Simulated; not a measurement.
TiC: one input, then a changed one

The cell is COD entry 9012564, as deposited and not checked against the literature; nothing was relaxed.

First run: DFT, r2SCAN, PAW with the program's default frozen-core files, scalar-relativistic.

Command: `dft run input.yaml --threads 1 --pin off --max-ram 2048MiB --backend cpu --events-out ev --progress --plain --runs-dir out` The run took 2.9 s on 1 thread of AMD EPYC 9R45 96-Core Processor (Zen 5) (shared host), peak memory 0.47 GiB.

```yaml
crystal:
  lattice:
    - [0.0, 2.164, 2.164]
    - [2.164, 0.0, 2.164]
    - [2.164, 2.164, 0.0]
  atoms:
    - { symbol: Ti, position: [0.0, 0.0, 0.0] }
    - { symbol: C, position: [0.5, 0.5, 0.5] }
kpoints:
  mp_grid: { grid: [16, 16, 16] }
  band_path:
    path:
      - [0.0, 0.0, 0.0]
      - [0.5, 0.0, 0.5]
      - [0.625, 0.25, 0.625]
      - [0.375, 0.375, 0.75]
      - [0.0, 0.0, 0.0]
      - [0.5, 0.5, 0.5]
      - [0.5, 0.25, 0.75]
      - [0.5, 0.0, 0.5]
    npoints: 5
scf:
  occupations: { method: fermi_dirac, width: 0.03 }
hamiltonian:
  xc: r2scan
  pseudopotentials: { kind: paw }
output:
  forces: true
  stress: true
  eigenvalues: true
  efg: { contact_densities: true }
  write_density: true
  write_potential: true
  elf: true
  volumetric_format: npy
```

Result: converged; pressure -0.03 GPa; no gap on the k mesh; 6 SCF iterations.

The input is then changed:

```diff
@@ -8,5 +8,5 @@
     - { symbol: C, position: [0.5, 0.5, 0.5] }
 kpoints:
-  mp_grid: { grid: [16, 16, 16] }
+  mp_grid: { grid: [13, 13, 13] }
   band_path:
     path:
@@ -25,4 +25,5 @@
   xc: r2scan
   pseudopotentials: { kind: paw }
+  hubbard: { sites: [{ species: Ti, l: d, u_eff: 6.0 }], double_counting: amf }
 output:
   forces: true
@@ -30,7 +31,5 @@
   eigenvalues: true
   efg: { contact_densities: true }
-  write_density: true
-  write_potential: true
-  elf: true
-  volumetric_format: npy
+basis:
+  ecutrho_ratio: 8
```

(1) What does the second run give?

Answers

(1) It converged; pressure 2.53 GPa; no gap on the k mesh; 8 SCF iterations.
